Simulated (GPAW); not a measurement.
Runs of GPAW 26.7.0 on CrN. It takes space group F-43m (No. 216, cubic). The conventional cell has a = 4.400 Å, b = 4.400 Å, c = 4.400 Å, α = 90.00°, β = 90.00°, γ = 90.00°. Around Cr (site symmetry -43m) lie 4 N at 1.91 Å. Around N (site symmetry -43m) lie 4 Cr at 1.91 Å. The cell comes from a database or a generator and needn't be the stable form of this composition.

| task | level | potentials or basis | cell | band path | band points | gap on the mesh (eV) | pressure (GPa) | moment (μB) |
| --- | --- | --- | --- | --- | --- | --- | --- | --- |
| band structure | LDA | the program's PAW data sets (release 1.2.1) made for this functional, pw | as given | GXWKGLUWLK,UX | 100 | - | -16.6 | (a) |
| band structure | PBEsol | PAW data sets generated in the run's folder for this functional, pw | as given | GXWKGLUWLK,UX | 100 | - | -5.5 | 1.89 |
| single point | PBEsol | PAW data sets generated in the run's folder for this functional, pw | as given | - | - | none | -5.5 | 1.89 |
| single point | PBEsol | PAW data sets generated in the run's folder for this functional, pw | atoms moved at random, drawn with an rms of 0.05 Å | - | - | none | -5.1 | 1.86 |

Alike in all rows: spin collinear, ferromagnetic start; k mesh 10 × 10 × 10; cutoff (eV) 800; smearing fermi-dirac 0.05 eV.

Task: Fill in the values left out.

Result: (a) 1.69.

Caveats: a cell with one magnetic atom can't hold antiferromagnetic order, which such compounds often take.

A gap of «none» marks a metal or a gap under the smearing width.

Wall-clock times with 2 atoms in the input: PBEsol band structure, 1.7 min; LDA band structure, 2.2 min; PBEsol single point (2 runs), 53 s to 8.4 min each. They ran on one thread of Arm Neoverse V1. Each time covers all that its run computed. The hosts were shared with other jobs.
